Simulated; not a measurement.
Write the native input for the program that does the following.

```yaml
Task: single point
Functional: PBEsol
Potentials_or_basis: built-in PAW
Cutoff: "420 eV (not typed: the program's choice for these potentials)"
k_mesh: 6 × 6 × 3
Occupations: fermi-dirac, width 0.05 eV
Spin: no spin polarisation
```

Crystal: CaMn2P2.

```xyz
5
Lattice="3.7946 0.0000 0.0000 -1.8973 3.2862 0.0000 0.0000 0.0000 6.7817" Properties=species:S:1:pos:R:3 pbc="T T T"
Mn    1.8973    1.0954    2.5998
Mn    0.0000    2.1908    4.1820
Ca    0.0000    0.0000    0.0000
P     0.0000    2.1908    1.9124
P     1.8973    1.0954    4.8693
```

The cell is a database's computed one.

These files were run (other wordings do the same):

input.yaml

```yaml
crystal:
  lattice:
    - [3.7945547274, 0.0, 0.0]
    - [-1.8972773637, 3.28618079, 0.0]
    - [0.0, 0.0, 6.781744]
  atoms:
    - { symbol: Mn, position: [0.6666666667, 0.3333333333, 0.38335] }
    - { symbol: Mn, position: [0.3333333333, 0.6666666667, 0.61665] }
    - { symbol: Ca, position: [0.0, 0.0, 0.0] }
    - { symbol: P, position: [0.3333333333, 0.6666666667, 0.281995] }
    - { symbol: P, position: [0.6666666667, 0.3333333333, 0.718005] }
hamiltonian:
  xc: pbesol
  pseudopotentials: { kind: paw }
kpoints:
  mp_grid: { grid: [6, 6, 3] }
scf:
  occupations: { method: fermi_dirac, width: 0.05 }
output:
  forces: true
  stress: true
  eigenvalues: true
```

Potentials or basis: built-in PAW.

Command:

```console
$ dft run input.yaml --threads 2 --pin off --max-ram 5632MiB --backend cpu --events-out ev --progress --plain --runs-dir out
```

It gave:

The pressure is -9.6 GPa, the largest force is 1.192 eV/Å and the band gap on the k mesh is none (metal or under the smearing width).

Caveat: the PAW data sets come from PBE, with cores solved anew for the run's functional, which leaves a small shift of forces and pressure; forces of over 1 eV/Å show positions far from the minimum, so gaps and moduli don't describe the material at rest.

Run time: 1.5 s on 2 threads of Arm Neoverse V2, on a shared host, peak memory 0.37 GiB.
